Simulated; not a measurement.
# Equation of state of ScGa3 under PBEsol

```cif
data_structure
_symmetry_space_group_name_H-M 'Pm-3m'
_symmetry_Int_Tables_number 221
_cell_length_a 4.0950
_cell_length_b 4.0950
_cell_length_c 4.0950
_cell_angle_alpha 90.000
_cell_angle_beta 90.000
_cell_angle_gamma 90.000
_cell_volume 68.67
loop_
_atom_site_label
_atom_site_type_symbol
_atom_site_symmetry_multiplicity
_atom_site_Wyckoff_symbol
_atom_site_fract_x
_atom_site_fract_y
_atom_site_fract_z
_atom_site_occupancy
Ga1 Ga 3 c 0.50000 0.50000 0.00000 1
Sc1 Sc 1 a 0.00000 0.00000 0.00000 1
```

The cell was scaled at fixed shape and fractions and run with an electronic-structure code, all-electron LAPW, scalar-relativistic; PBEsol, k mesh 7 × 7 × 7 on the cell of 4 atoms, fermi-dirac occupations of 0.05 eV, no spin polarisation, no spin-orbit coupling. Energies are those that the program minimises, any entropy of the smearing included. For a metal such a mesh isn't converged to the digits shown.

```csv
V (Å³/atom),energy over the lowest row (meV/atom)
16.1373,2.60
16.4806,0.00
16.8239,1.03
17.1673,5.19
17.5106,?
17.8540,21.47
18.1973,33.06
```

**Question.** Fit the third-order Birch-Murnaghan form, give V0, B0 and B′, and predict the energy left open.

**Answer.** With y = (V0/V)^(2/3), E = E0 + (9 V0 B0/16) [(y - 1)³ B′ + (y - 1)² (6 - 4y)]. Least squares through the rows shown give V0 = 16.5500 Å³/atom, E0 = -0.05 meV, B0 = 78.11 GPa (1 eV/Å³ = 160.218 GPa) and B′ = 4.97, with a largest miss of 0.02 meV. At V = 17.5106 the form with these constants gives 12.10 meV; the run gave 12.10 meV an atom. Measured volume: 17.13 Å³/atom (arxiv:1205.6836), so the fit lies -3.4 % from it. The runs are for a static lattice.

Cost: the PBEsol equation of state behind this (4 atoms in its input) took 44 s of wall time on 2 threads of AMD EPYC 7R43 (Zen 3). The host was shared, so the time is rough. The program was a development build.
